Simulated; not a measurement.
Method: DFT PBE, scalar-relativistic, plane waves, PAW. All cells share a 420 eV cutoff and Γ-centred k meshes spaced at most about 0.3 Å⁻¹ (about 0.25 or finer for metals, 2π included). Spin is collinear.

These are static total energies at zero pressure.

Question: Order these relaxed structures of Mn2Co3Ge by energy, lowest first, with the energy over the lowest of them.
A.
(parallel moments up to 2.8 μB, with smaller opposite ones on Ge)
```cif
data_structure
_symmetry_space_group_name_H-M 'R-3m:H'
_symmetry_Int_Tables_number 166
_cell_length_a 3.8217
_cell_length_b 3.8217
_cell_length_c 20.2217
_cell_angle_alpha 90.000
_cell_angle_beta 90.000
_cell_angle_gamma 120.000
_cell_volume 255.77
loop_
_atom_site_label
_atom_site_type_symbol
_atom_site_symmetry_multiplicity
_atom_site_Wyckoff_symbol
_atom_site_fract_x
_atom_site_fract_y
_atom_site_fract_z
_atom_site_occupancy
Mn1 Mn 6 c 0.33333 0.66667 0.05132 1
Ge1 Ge 3 a 0.00000 0.00000 0.00000 1
Co1 Co 6 c 0.00000 0.00000 0.12508 1
Co2 Co 3 b 0.33333 0.66667 0.16667 1
```

B.
(parallel moments up to 1.5 μB)
```cif
data_structure
_symmetry_space_group_name_H-M 'Amm2'
_symmetry_Int_Tables_number 38
_cell_length_a 4.1342
_cell_length_b 7.5780
_cell_length_c 4.3329
_cell_angle_alpha 90.000
_cell_angle_beta 90.000
_cell_angle_gamma 90.000
_cell_volume 135.75
loop_
_atom_site_label
_atom_site_type_symbol
_atom_site_symmetry_multiplicity
_atom_site_Wyckoff_symbol
_atom_site_fract_x
_atom_site_fract_y
_atom_site_fract_z
_atom_site_occupancy
Mn1 Mn 4 d 0.00000 0.32763 0.22770 1
Ge1 Ge 2 b 0.50000 0.00000 0.54141 1
Co1 Co 4 e 0.50000 0.33354 0.54335 1
Co2 Co 2 a 0.00000 0.00000 0.22804 1
```

C.
(parallel moments up to 0.6 μB)
```cif
data_structure
_symmetry_space_group_name_H-M 'Cmmm'
_symmetry_Int_Tables_number 65
_cell_length_a 4.3278
_cell_length_b 8.4883
_cell_length_c 4.7546
_cell_angle_alpha 90.000
_cell_angle_beta 90.000
_cell_angle_gamma 90.000
_cell_volume 174.66
loop_
_atom_site_label
_atom_site_type_symbol
_atom_site_symmetry_multiplicity
_atom_site_Wyckoff_symbol
_atom_site_fract_x
_atom_site_fract_y
_atom_site_fract_z
_atom_site_occupancy
Mn1 Mn 4 k 0.00000 0.00000 0.77560 1
Ge1 Ge 2 b 0.50000 0.00000 0.00000 1
Co1 Co 4 j 0.00000 0.79071 0.50000 1
Co2 Co 2 c 0.50000 0.00000 0.50000 1
```

Answer: B (0 meV/atom), A (366 meV/atom), C (589 meV/atom). Forms: B Amm2; A R-3m; C Cmmm. Counting Co or Mn atoms around Ge (for each partner element, those within 1.25 times its shortest distance or 1.15 times the sum of covalent radii, where it is the nearest in units of that sum or under 1.3): B has Ge 12; A has Ge 8; C has Ge 6. All come from invented guesses. The lowest form computed isn't among them: it has space group P6_3/mmc (No. 194), 12.6 Å³/atom, is reached from a Materials Project cell and lies 29 meV/atom below the best shown.

The magnetic state reached may not be the lowest. Cells relaxed within their symmetry can be saddle points. Some candidate types were left out of the draw beforehand, so a known form may be missing.
